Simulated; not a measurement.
**Ga2O3: S on an O site**

Level of theory: PBE, no spin polarisation, scalar-relativistic; plane waves to 420 eV (PAW set soft_2), k-mesh 2×2×2 shifted by half a step.

The relaxed host crystal (Kohn–Sham gap 2.01 eV):

```yaml
crystal:
  lattice:
    - [6.22706, -1.54163, 0.00623]
    - [6.22706, 1.54163, 0.00623]
    - [-1.39797, 0.00000, 5.70892]
  atoms:
    - { symbol: Ga, position: [0.34150, 0.34150, 0.68582] }
    - { symbol: Ga, position: [0.65850, 0.65850, 0.31418] }
    - { symbol: Ga, position: [0.91007, 0.91007, 0.20527] }
    - { symbol: Ga, position: [0.08993, 0.08993, 0.79473] }
    - { symbol: O, position: [0.50397, 0.50397, 0.74331] }
    - { symbol: O, position: [0.49603, 0.49603, 0.25669] }
    - { symbol: O, position: [0.82630, 0.82630, 0.43566] }
    - { symbol: O, position: [0.17370, 0.17370, 0.56434] }
    - { symbol: O, position: [0.16351, 0.16351, 0.10920] }
    - { symbol: O, position: [0.83649, 0.83649, 0.89080] }
```

Supercell of 40 atoms, rows of the matrix [[0,-1,-1],[-2,1,0],[-2,2,-1]] times the cell vectors; S on an O site at (0.504, 0.504, 0.743) in fractions of the cell above. Atoms are relaxed at the host's cell.

Distances from the S atom (Å), by shell of the perfect crystal:

```csv
shell,perfect crystal,"relaxed, charge 0"
2 Ga,1.86,2.17
1 Ga,1.97,2.22
3 O,2.87 (2.84 to 2.89),3.01 (2.81 to 3.12)
4 O,2.96 (2.94 to 2.99),3.07 (2.85 to 3.29)
```

| charge | gap of the cell on the mesh (eV) | carriers |
| --- | --- | --- |
| 0 | 2.24 | none in the bands |

On this mesh the host's own supercell has a gap of 2.96 eV.

Formation energy of the neutral defect: 3.93 eV, taking atoms from and to the elements' standard states (no corrections for gases), so it belongs to those chemical potentials alone.

Relaxed cell at charge 0:

```
Ga2O3 S_O charge 0
1.0
    -4.8291   -1.5416   -5.7152
    -6.2271    4.6249   -0.0062
     1.3980    6.1665   -5.7089
Ga S O
16 1 23
Direct
  0.6524 0.7044 0.6352
  0.9032 0.4155 0.4139
  0.1500 0.1646 0.1631
  0.4002 0.9104 0.9181
  0.5994 0.0823 0.0881
  0.8443 0.8363 0.8415
  0.1024 0.5803 0.5864
  0.3467 0.3328 0.3338
  0.4643 0.7133 0.3283
  0.7160 0.4673 0.0777
  0.9661 0.2177 0.8289
  0.2106 0.9670 0.5807
  0.7888 0.0419 0.4090
  0.0295 0.7865 0.1744
  0.2537 0.5364 0.9379
  0.5333 0.2577 0.6616
  0.5275 0.4765 0.7747
  0.7504 0.2423 0.4994
  0.0096 0.9867 0.2594
  0.2395 0.7466 0.0084
  0.7691 0.2408 0.0118
  0.9971 0.0084 0.7457
  0.2550 0.7524 0.4997
  0.4995 0.5067 0.2423
  0.4106 0.9345 0.1531
  0.6595 0.6922 0.9071
  0.9236 0.4325 0.6453
  0.1584 0.1829 0.4020
  0.8407 0.8235 0.5913
  0.0894 0.5656 0.3472
  0.3317 0.3118 0.1061
  0.5893 0.0564 0.8505
  0.0576 0.5999 0.8205
  0.3194 0.3442 0.5627
  0.5712 0.0968 0.3192
  0.8202 0.8494 0.0719
  0.1813 0.1513 0.9299
  0.4243 0.9212 0.6763
  0.6845 0.6599 0.4166
  0.9296 0.4031 0.1802
```

Caveats: semilocal functionals make gaps too small, which shifts levels too; small supercell, so energies and levels can be off by tenths of an eV; only one start was made, so other minima are possible.

Cost: 4 of the runs behind this (inputs of 10 to 40 atoms) needed 5.2 s to 1.7 min of wall time each, on 8 threads of Arm Neoverse V1. For example: PBE single point (40 atoms), 5.2 s; PBE cell relaxation (10 atoms), 41 s; PBE relaxation (40 atoms), 1.7 min. Launch command: `dft run input.yaml --threads 8 --pin off --max-ram 16384MiB --backend cpu --events-out ev --progress --plain --runs-dir out`. This isn't a like-for-like benchmark. The machines were shared, so the times are rough. The program was a development build.
